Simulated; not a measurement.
# SiO2: O vacancy

Level of theory: DFT PBE, scalar-relativistic, plane waves, PAW. Settings: 420 eV cutoff, 2×2×2 k-mesh, shifted by half a step, Gaussian smearing of 0.01 eV, collinear spin in charge +1 alone.

Host crystal, relaxed:

```xyz
9
Lattice="5.0184 0.0000 0.0000 -2.5092 4.3461 0.0000 0.0000 0.0000 5.5095" Properties=species:S:1:pos:R:3 pbc="T T T"
Si   -1.1954    2.0706    1.8365
Si    1.3138    2.2755    0.0000
Si    2.3909    0.0000    3.6730
O    -1.0720    3.2333    2.9695
O     0.8269    3.6578    4.8060
O     0.2451    1.8010    1.1330
O     1.4372    1.1128    4.3765
O     2.7543    2.5450    0.7035
O     3.3362    0.6883    2.5400
```

Supercell of 27 atoms, rows in host cell vectors: 1 0 -1; -1 -1 -1; 0 1 -1. Atoms relax at the host's cell from a start displaced at random by 0.05 Å near the defect, so other minima may exist. The cell is small, so energies carry finite-size errors of tenths of an eV. The host's Kohn–Sham gap is 5.68 eV. Atoms are taken from and returned to the elements' standard states. Charged cells are corrected for image charges with the computed static dielectric tensor (mean 4.6) and aligned with the host's potential at far atoms (alignment terms reach 1.40 eV; the program doubts the alignment in some charges, where it is up to 1.40 eV). No band-filling term is added, and the Fermi level counts from the host's valence band top.

Defect: O vacancy set at (0.158, 0.744, 0.539) of the host cell. In charges +2, +1, 0 some atom moved by up to 1.4 Å, so the relaxed defect can differ in kind from the start. Before relaxation its nearest neighbours are 2 Si at 1.63 Å.

```json
{"charge": "+2", "E_f at the valence band top (eV)": "2.79", "over the neutral state (eV)": "-2.50", "moment (μB)": "0.00", "largest move (Å)": "1.45", "atoms near the site": "1 O at 2.43 Å, 1 Si at 2.49 Å, 1 O at 2.76 Å, 1 O at 2.83 Å"}
{"charge": "+1", "E_f at the valence band top (eV)": "4.76", "over the neutral state (eV)": "-0.52", "moment (μB)": "1.00", "largest move (Å)": "0.56", "atoms near the site": "1 Si at 1.53 Å, 1 Si at 1.65 Å, 1 O at 2.25 Å, 1 O at 2.46 Å, 1 O at 2.47 Å, 1 O at 2.59 Å, 1 O at 2.62 Å, 1 O at 2.64 Å"}
{"charge": "0", "E_f at the valence band top (eV)": "5.28", "over the neutral state (eV)": "0.00", "moment (μB)": "0.00", "largest move (Å)": "0.69", "atoms near the site": "1 Si at 1.23 Å, 1 Si at 1.39 Å, 1 O at 2.15 Å, 1 O at 2.37 Å, 1 O at 2.43 Å, 2 O at 2.54 Å, 1 O at 2.62 Å"}
```

Among the charges computed the stable one is +2 at the valence band top, changing to 0 at 1.25 eV.

Cost: 6 of the runs behind this (inputs of 2 to 27 atoms) took 1.4 to 84 s of wall time each (median 33 s), on 1 to 4 threads of Arm Neoverse V1 or Intel Xeon Platinum 8488C (Sapphire Rapids), where recorded. Of these: PBE single point (27 atoms), 2.4 s on 4 threads; PBE relaxation (3 runs, 26 atoms), 27 to 84 s each on 4 threads. Launch command of the longest: `dft run input.yaml --threads 4 --pin off --max-ram 10240MiB --backend cpu --events-out ev --progress --plain --runs-dir out`. Each time covers all that its run computed. Some machines were shared, so the times are rough. The program was a development build.
